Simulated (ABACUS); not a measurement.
LuTe:

```
CELL_PARAMETERS angstrom
0.00000 2.98050 2.98050
2.98050 0.00000 2.98050
2.98050 2.98050 0.00000
ATOMIC_POSITIONS crystal
Lu 0.00000 0.00000 0.00000
Te 0.50000 0.50000 0.50000
```

| Item | Value |
| --- | --- |
| Program | ABACUS 3.10.1 |
| Task | single point |
| Functional | PBE |
| Potentials or basis | PseudoDojo NC SR 0.4.1 PBE standard |
| Cutoff | 1361 eV |
| Density cutoff | 5442 eV |
| Basis | plane waves |
| k mesh | 8 × 8 × 8 |
| Occupations | fermi-dirac, width 0.05 eV |
| Spin | no spin polarisation |

On this cell: largest force zero by symmetry; band gap on the k mesh none (metal or under the smearing width).

The same run follows on a disturbed copy (atoms moved at random, drawn with an rms of 0.05 Å):

```
Lu Te
1.0
     0.00000    2.98050    2.98050
     2.98050    0.00000    2.98050
     2.98050    2.98050    0.00000
Lu Te
1 1
Direct
  0.99292 0.99845 0.01098
  0.49355 0.50830 0.50831
```

Q: What changes?

A: The energy (extrapolated to zero smearing) moves by +2.4 meV/atom; largest force 0.247 eV/Å; band gap on the k mesh none (metal or under the smearing width).

Forces on the atoms (eV/Å):
```
Lu   0.137 -0.038  0.203
Te  -0.137  0.038 -0.203
```

Cost: of two timed runs behind this (PBE single point; inputs of 2 atoms), the shorter needed 15 s of wall time and the longer 2.3 min, on 4 MPI ranks of Intel Xeon 6975P-C (Granite Rapids). Launch command: `OMP_NUM_THREADS=1 mpirun -np 4 abacus > log`. The hosts were shared with other jobs.
